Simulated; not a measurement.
# MgO2: properties at the relaxed cell

One table from this session's results is given with a row withheld; the runs are named, their logs left out.

Program: an electronic-structure code. Level of theory: DFT PBE, scalar-relativistic, plane waves, PAW. These are calculated values, not measurements.

1 further run of the same task is left out (set aside as unsound or not needed).

**The system as given**

The structure is cubic, space group Pa-3 (No. 205). Conventional cell: a = 4.895 Å, b = 4.895 Å, c = 4.895 Å, α = 90.00°, β = 90.00°, γ = 90.00°. Mg (site symmetry -3) is surrounded by 6 O at 2.11 Å. O (site symmetry 3) has 1 O at 1.50 Å and 3 Mg at 2.11 Å as nearest neighbours.

Structure file:

```xyz
12
Lattice="4.8949 0.0000 0.0000 0.0000 4.8949 0.0000 0.0000 0.0000 4.8949" Properties=species:S:1:pos:R:3 pbc="T T T"
Mg    0.0000    2.4475    2.4475
Mg    2.4475    2.4475    0.0000
Mg    2.4475    0.0000    2.4475
Mg    0.0000    0.0000    0.0000
O     2.0142    0.4332    4.4617
O     0.4332    4.4617    2.0142
O     4.4617    2.0142    0.4332
O     2.8807    2.8807    2.8807
O     2.0142    2.0142    2.0142
O     0.4332    2.8807    4.4617
O     4.4617    0.4332    2.8807
O     2.8807    4.4617    0.4332
```

It goes back to an entry of the Materials Project, which need not be the stable form.

It is the result of an earlier relaxation at this level (volume 9.77 Å³/atom; gap on the mesh: 3.87 eV).

Set-up of the first run:

Contents of input.yaml:

```yaml
crystal:
  lattice:
    - [4.8454889133, 0.0, 0.0]
    - [0.0, 4.8454889133, 0.0]
    - [0.0, 0.0, 4.8454889133]
  atoms:
    - { symbol: Mg, position: [0.0, 0.5, 0.5] }
    - { symbol: Mg, position: [0.5, 0.5, 0.0] }
    - { symbol: Mg, position: [0.5, 0.0, 0.5] }
    - { symbol: Mg, position: [0.0, 0.0, 0.0] }
    - { symbol: O, position: [0.4114909327, 0.0885090673, 0.9114909327] }
    - { symbol: O, position: [0.0885090673, 0.9114909327, 0.4114909327] }
    - { symbol: O, position: [0.9114909327, 0.4114909327, 0.0885090673] }
    - { symbol: O, position: [0.5885090673, 0.5885090673, 0.5885090673] }
    - { symbol: O, position: [0.4114909327, 0.4114909327, 0.4114909327] }
    - { symbol: O, position: [0.0885090673, 0.5885090673, 0.9114909327] }
    - { symbol: O, position: [0.9114909327, 0.0885090673, 0.5885090673] }
    - { symbol: O, position: [0.5885090673, 0.9114909327, 0.0885090673] }
basis:
  ecutwfc: 420
kpoints:
  mp_grid: { grid: [6, 6, 6] }
hamiltonian:
  xc: pbe
scf:
  occupations: { method: gaussian, width: 0.02 }
output:
  forces: true
  stress: true
  eigenvalues: true
relax:
  adjacent_minimum: "off"
  f_tol: 0.01
  max_steps: 30
```

Started as:

```console
> dft run input.yaml --threads 2 --pin off --max-ram 5120MiB --backend cpu --events-out ev --progress --plain --runs-dir out
```

Among the steps run: Volume × 0.97; The cell scaled to 1.03 of its volume; Point at V/V0 = 0.94; Volume × 1.06; Point at V/V0 = 0.91; The cell scaled to 1.10 of its volume; Volume × 0.88.

One table of the session follows, with a row left open; its other results are not shown here.

It belongs to the step «Fit of the equation of state». 

```
volume (Å³/atom)  energy above the lowest point (meV/atom)  pressure (GPa)  gap on the mesh (eV)
           8.601                                      70.0           21.37                  4.33
           8.894                                      37.2           14.69                  4.20
           9.187                                      15.7            9.01                  4.09
           9.481                                       3.7            4.17                  3.98
           9.774                                       0.0            0.04                  3.87
          10.067                                         ?               ?                     ?
          10.360                                      12.4           -6.47                  3.69
          10.751                                      32.3           -9.80                  3.57
```

**Question.** Estimate the row for volume (Å³/atom) = 10.067.

Worked estimate for «energy above the lowest point (meV/atom)». A straight line through the neighbours (9.774, 0.0) and (10.360, 12.4) gives 0.0 + (12.4 − 0.0) × (10.067 − 9.774) / (10.360 − 9.774) = 6.2; a parabola fitted to 4 rows on both sides gives 3.4.

The run gave: energy above the lowest point (meV/atom): 3.2; pressure (GPa): -3.47; gap on the mesh (eV): 3.78. In «energy above the lowest point (meV/atom)» the line misses by +3.0 and the parabola by +0.2.

Caveats from the session: Warnings in the runs' records: stress scf threshold loose.

Time and hardware: 7 of the runs behind this (PBE relaxation; inputs of 12 atoms) needed 9.6 to 13 s of wall time each (median 11 s), on 2 threads of Intel Xeon Platinum 8488C (Sapphire Rapids). The hosts were shared, so the times are rough. The program was a development build.
